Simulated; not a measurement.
# LiPb: under pressure

The task here is to estimate one member of a computed series from the others.

Method: DFT PBE, scalar-relativistic, plane waves, PAW.

1 further run of the same task is left out (set aside as unsound or not needed).

### The system as given

Symmetry: Pm-3m, No. 221, cubic system. Conventional cell: a = 3.575 Å, b = 3.575 Å, c = 3.575 Å, α = 90.00°, β = 90.00°, γ = 90.00°. Around Li (site symmetry m-3m) lie 8 Pb at 3.10 Å. Pb (site symmetry m-3m) is surrounded by 8 Li at 3.10 Å.

As a file:

```xyz
2
Lattice="2.5277 1.4593 2.0645 -2.5277 1.4593 2.0645 0.0000 -2.9187 2.0645" Properties=species:S:1:pos:R:3 pbc="T T T"
Li    0.0000    0.0000    3.0968
Pb    0.0000    0.0000    0.0000
```

This cell was relaxed beforehand with the same method: volume 22.85 Å³/atom, gap on the mesh none (metal).

Set-up of the first run:

Input file input.yaml:

```yaml
crystal:
  lattice:
    - [2.5359247206, 1.4641168201, 2.0712905328]
    - [-2.5359247206, 1.4641168201, 2.0712905328]
    - [0.0, -2.9282336402, 2.0712905328]
  atoms:
    - { symbol: Li, position: [0.5, 0.5, 0.5] }
    - { symbol: Pb, position: [0.0, 0.0, 0.0] }
basis:
  ecutwfc: 420
kpoints:
  mp_grid: { grid: [12, 12, 12] }
hamiltonian:
  xc: pbe
scf:
  occupations: { method: gaussian, width: 0.1 }
output:
  forces: true
  stress: true
  eigenvalues: true
relax:
  adjacent_minimum: "off"
  f_tol: 0.008
  max_steps: 50
  cell: { stress_tol: 0.08, p_target: -1.0 }
```

Launch:

```
dft run input.yaml --threads 1 --pin off --max-ram 1331MiB --backend cpu --events-out ev --progress --plain --runs-dir out
```

Steps of the session up to this table: Relaxing at -1 GPa; 1 GPa; Relaxing at 4 GPa; 12 GPa; Target pressure 25 GPa; 50 GPa; Target pressure 90 GPa.

One table of the session follows, with a row left open; its other results are not shown here.

Lengths are those of the vectors of the cell that was run:

| P (GPa) | V (Å³/atom) | a (Å) | b (Å) | c (Å) | ΔH (eV/atom) |
| --- | --- | --- | --- | --- | --- |
| -1 | 23.66 | 3.617 | 3.617 | 3.617 | -0.145 |
| 0 | 22.85 | 3.575 | 3.575 | 3.575 | 0.000 |
| 1 | ? | ? | ? | ? | ? |
| 4 | 20.68 | 3.458 | 3.458 | 3.458 | 0.541 |
| 12 | 18.19 | 3.314 | 3.314 | 3.314 | 1.505 |
| 25 | 15.99 | 3.174 | 3.174 | 3.174 | 2.872 |
| 50 | 13.76 | 3.019 | 3.019 | 3.019 | 5.174 |
| 90 | 11.85 | 2.872 | 2.872 | 2.872 | 8.345 |

**Question.** Estimate the row for P (GPa) = 1.

Worked estimate for «V (Å³/atom)». A straight line through the neighbours (0, 22.85) and (4, 20.68) gives 22.85 + (20.68 − 22.85) × (1 − 0) / (4 − 0) = 22.31; a parabola fitted to 4 rows on both sides gives 22.29.

As computed: V (Å³/atom): 22.19; a (Å): 3.541; b (Å): 3.541; c (Å): 3.541; ΔH (eV/atom): 0.140. In «V (Å³/atom)» the line misses by +0.12 and the parabola by +0.10.

ΔH is E + PV over the energy at zero pressure; a, b and c are the vectors of the computed cell. 

Limits of these values: Warnings in the runs' records: near symmetry operations not taken, structure snapped to symmetry.

Cost: 8 timed runs behind this (inputs of 2 atoms) took 8.7 to 32 s of wall time each (median 22 s), on one thread of AMD EPYC 9R45 (Zen 5), where recorded. Of these: PBE cell relaxation, 8.7 s. Some hosts were shared, so the times are rough. The program was a development build.
